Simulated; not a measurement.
**SnAu: properties at the relaxed cell**

An exercise on one series of results from a longer session: the logs are not shown, and one member is left open.

The COD entry's cell or inner coordinates are ideal or old and differ from later refinements, so a difference from it is no clean test against experiment.

Computed with an electronic-structure code (DFT PBEsol, scalar-relativistic, plane waves, PAW, unless a step's input says otherwise).

1 further run of the same task is left out (set aside as unsound or not needed).

**The structure to begin with**

It takes space group P6_3/mmc (No. 194, hexagonal). Conventional cell: a = 4.335 Å, b = 4.335 Å, c = 5.553 Å, α = 90.00°, β = 90.00°, γ = 120.00°. Sn (site symmetry -6m2) has 6 Au at 2.86 Å as nearest neighbours. Au (site symmetry -3m) is surrounded by 2 Au at 2.78 Å and 6 Sn at 2.86 Å.

Coordinates:

```cif
data_structure
_symmetry_space_group_name_H-M 'P6_3/mmc'
_symmetry_Int_Tables_number 194
_cell_length_a 4.3351
_cell_length_b 4.3351
_cell_length_c 5.5529
_cell_angle_alpha 90.000
_cell_angle_beta 90.000
_cell_angle_gamma 120.000
_cell_volume 90.38
loop_
_atom_site_label
_atom_site_type_symbol
_atom_site_symmetry_multiplicity
_atom_site_Wyckoff_symbol
_atom_site_fract_x
_atom_site_fract_y
_atom_site_fract_z
_atom_site_occupancy
Sn1 Sn 2 c 0.33333 0.66667 0.25000 1
Au1 Au 2 a 0.00000 0.00000 0.00000 1
```

It is the result of an earlier relaxation at this level (volume 22.59 Å³/atom; gap on the mesh: none (metal)).

Set-up of the first run:

input.yaml reads:

```yaml
crystal:
  lattice:
    - [4.3351221935, 0.0, 0.0]
    - [-2.1675610968, 3.7543259481, 0.0]
    - [0.0, 0.0, 5.5528742652]
  atoms:
    - { symbol: Sn, position: [0.3333333333, 0.6666666667, 0.25] }
    - { symbol: Sn, position: [0.6666666667, 0.3333333333, 0.75] }
    - { symbol: Au, position: [0.0, 0.0, 0.0] }
    - { symbol: Au, position: [0.0, 0.0, 0.5] }
basis:
  ecutwfc: 420
kpoints:
  mp_grid: { grid: [12, 12, 8] }
  band_path:
    path:
      - [[0.0, 0.0, 0.0], [0.5, 0.0, 0.0], [0.33333333, 0.33333333, 0.0], [0.0, 0.0, 0.0], [0.0, 0.0, 0.5], [0.5, 0.0, 0.5], [0.33333333, 0.33333333, 0.5], [0.0, 0.0, 0.5]]
      - [[0.5, 0.0, 0.5], [0.5, 0.0, 0.0]]
      - [[0.33333333, 0.33333333, 0.5], [0.33333333, 0.33333333, 0.0]]
    npoints: 14
hamiltonian:
  xc: pbesol
scf:
  occupations: { method: gaussian, width: 0.1 }
  n_extra_bands: 10
output:
  forces: true
  stress: true
  eigenvalues: true
  populations: true
  dos: { projected: true, de: 0.02, nscf_kmesh: { grid: [18, 18, 12] } }
  bader: true
  write_density: true
  write_potential: true
  elf: true
  volumetric_format: npy
```

Command:

```sh
$ dft run input.yaml --threads 1 --pin off --max-ram 2560MiB --backend cpu --events-out ev --progress --plain --runs-dir out
```

Steps of the session up to this table: Static run: bands, density of states and charges; Back to the database's cell; The cell scaled to 0.97 of its volume; The cell scaled to 1.03 of its volume; Point at V/V0 = 0.94; The cell scaled to 1.06 of its volume; The cell scaled to 0.91 of its volume; Point at V/V0 = 1.10; Point at V/V0 = 0.88.

One of the session's tables, all rows but one given; the rest of the session is left out.

It belongs to the step «Equation of state». 

| volume (Å³/atom) | energy above the lowest point (meV/atom) | pressure (GPa) |
| --- | --- | --- |
| 19.883 | 116.8 | 15.86 |
| 20.560 | 61.1 | 10.67 |
| 21.238 | ? | ? |
| 21.916 | 5.8 | 2.87 |
| 22.594 | 0.0 | -0.04 |
| 23.272 | 5.3 | -2.45 |
| 23.950 | 20.0 | -4.47 |
| 24.853 | 51.6 | -6.63 |

Q: Estimate the row for volume (Å³/atom) = 21.238 from the others.

Worked estimate for «energy above the lowest point (meV/atom)». A straight line through the neighbours (20.560, 61.1) and (21.916, 5.8) gives 61.1 + (5.8 − 61.1) × (21.238 − 20.560) / (21.916 − 20.560) = 33.4; a parabola fitted to 4 rows on both sides gives 25.1.

As computed: energy above the lowest point (meV/atom): 25.2; pressure (GPa): 6.40. In «energy above the lowest point (meV/atom)» the line misses by +8.2 and the parabola by -0.1.

Wall times with 4 atoms in the input, where recorded: PBEsol fixed-volume relaxation (7 runs), 21 to 73 s each; PBEsol cell relaxation, 25 s; PBEsol single point (2 runs), 29 to 46 s each. They ran on one thread of various AMD EPYC and Intel Xeon processors. Each time covers all that its run computed. The hosts were shared, so the times are rough. The program was a development build.
